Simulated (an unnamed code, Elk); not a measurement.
**CuI: Kohn–Sham core eigenvalues**

```
Cu I
1.0
     3.73317   -3.71109    0.00000
     3.73317    3.71109    0.00000
     0.00000    0.00000    4.30700
Cu I
2 2
Cartesian
  3.7332 0.5905 3.2302
  3.7332 -0.5905 1.0767
  3.7332 -2.0043 3.2302
  3.7332 2.0043 1.0767
```

Atom numbers follow the list: Cu1, Cu2, I3, I4.

The cell is the one relaxed in the Materials Project (mp-1007922), not relaxed further here; entries there can be hypothetical.

Level of theory: DFT, PBE, all-electron APW+lo, Dirac cores, scalar-relativistic bands (Elk 11.2.3 with local patches).

Numerical set-up: a Γ-centred 5×5×7 k mesh, Fermi–Dirac smearing of 0.0136 eV, R·Kmax = 8 on the mean sphere radius, lmax = 10, no spin polarisation; the unnamed code's LAPW agrees with Elk's plain run of this crystal within 0.15 eV in the gap (where the two part, Elk's levels and gaps are left out).

Levels are Kohn–Sham eigenvalues in eV below the valence-band top. Cores are solved by the Dirac equation on point nuclei, without Breit or QED terms; the bands are scalar-relativistic. These are initial-state values: measured binding energies are usually larger (except deep s levels of the heaviest atoms), while splittings and shifts carry over better.

Cu1 (sphere radius 2.13 bohr, 27.65 e inside): 1s 8846.4, 2s 1059.67, 2p1/2 927.95, 2p3/2 907.45, 3s 112.02

(1) List the core levels of I3.

(2) What are the spin–orbit splittings of the core shells of Cu1?

Shifts from these values (positive: deeper below the valence-band top) under changes of the run:

```
               change  Cu1 1s (eV)  Cu1 3s (eV)  I3 1s (eV)  I3 4p3/2 (eV)
volume scaled by 0.96        +0.16        +0.18       +0.10          +0.12
volume scaled by 0.99        +0.04        +0.04       +0.03          +0.03
volume scaled by 1.02        -0.07        -0.08       -0.05          -0.05
volume scaled by 1.06        -0.21        -0.24       -0.15          -0.16
volume scaled by 0.94        +0.25        +0.28       +0.16          +0.18
volume scaled by 0.98        +0.08        +0.09       +0.05          +0.06
volume scaled by 1.01        -0.04        -0.04       -0.02          -0.03
volume scaled by 1.04        -0.14        -0.16       -0.10          -0.11
```

## Answers

(1) 1s 32956.5, 2s 5086.3, 2p1/2 4771.8, 2p3/2 4473.0, 3s 1022.96, 3p1/2 892.94, 3p3/2 836.72, 3d3/2 607.76, 3d5/2 595.94, 4s 175.80, 4p1/2 130.44, 4p3/2 119.50.

(2) 2p 20.5 eV.

Wall time of the runs with 4 atoms in the input: unnamed code, 2.3 min. They ran on one thread of Arm Neoverse V1 (where recorded). The times give a sense of scale. Some hosts were shared, so the times are rough. The unnamed code was a development build.
